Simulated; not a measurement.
**BaBAsO₅: field gradients at two levels of theory**

Cell: a computed structure from the Materials Project (it need not be an observed phase), atoms as given.

```cif
data_BaBAsO5
_symmetry_space_group_name_H-M 'P3_121'
_symmetry_Int_Tables_number 152
_cell_length_a 7.4401
_cell_length_b 7.4401
_cell_length_c 7.2015
_cell_angle_alpha 90.000
_cell_angle_beta 90.000
_cell_angle_gamma 120.000
loop_
_atom_site_label
_atom_site_type_symbol
_atom_site_symmetry_multiplicity
_atom_site_Wyckoff_symbol
_atom_site_fract_x
_atom_site_fract_y
_atom_site_fract_z
Ba Ba 3 b 0.3897 0.3897 0.5000
B B 3 b 0.9045 0.9045 0.5000
As As 3 a 0.6065 0.0000 0.3333
O10 O 3 a 0.9739 0.9739 0.0000
O13 O 6 c 0.5673 0.1510 0.4828
O16 O 6 c 0.1441 0.8227 0.8124
```

One atom of each set is listed.

First run. Level of theory: DFT, PBE, plane waves and PAW, scalar-relativistic, 420 eV cutoff, Γ-centred 3×3×3 k-points, Fermi–Dirac smearing 0.02 eV.

```
site  V_zz (10²¹ V/m²)     η
  Ba             -9.71  0.40
   B             -0.75  0.80
  As             11.08  0.94
 O10             11.01  0.33
 O13             14.22  0.12
 O16             12.30  0.64
```

Second run. The same atoms and settings, except that spin–orbit coupling is included (fully relativistic PAW files).

Q: What does the second run give?

A: 

| site | V_zz | η | change of V_zz |
| --- | --- | --- | --- |
| Ba | -9.74 | 0.40 | -0.03 |
| B | -0.75 | 0.80 | 0.00 |
| As | 11.05 | 0.94 | -0.03 |
| O10 | 11.01 | 0.33 | 0.00 |
| O13 | 14.23 | 0.12 | +0.01 |
| O16 | 12.30 | 0.64 | 0.00 |

The largest change of V_zz is on Ba, from -9.71 to -9.74.

The largest force is 0.3 eV/Å, so the atoms aren't at the calculated equilibrium and relaxing them would move these values.

Of two timed runs behind this (inputs of 24 atoms), the shorter needed 26 s of wall time and the longer 4.7 min, on one thread of Intel Xeon 6975P-C (Granite Rapids). Launch command: `dft run input.yaml --threads 1 --pin off --max-ram 2560MiB --backend cpu --events-out ev --progress --plain --runs-dir out`. The hosts were shared, and the program was a development build.
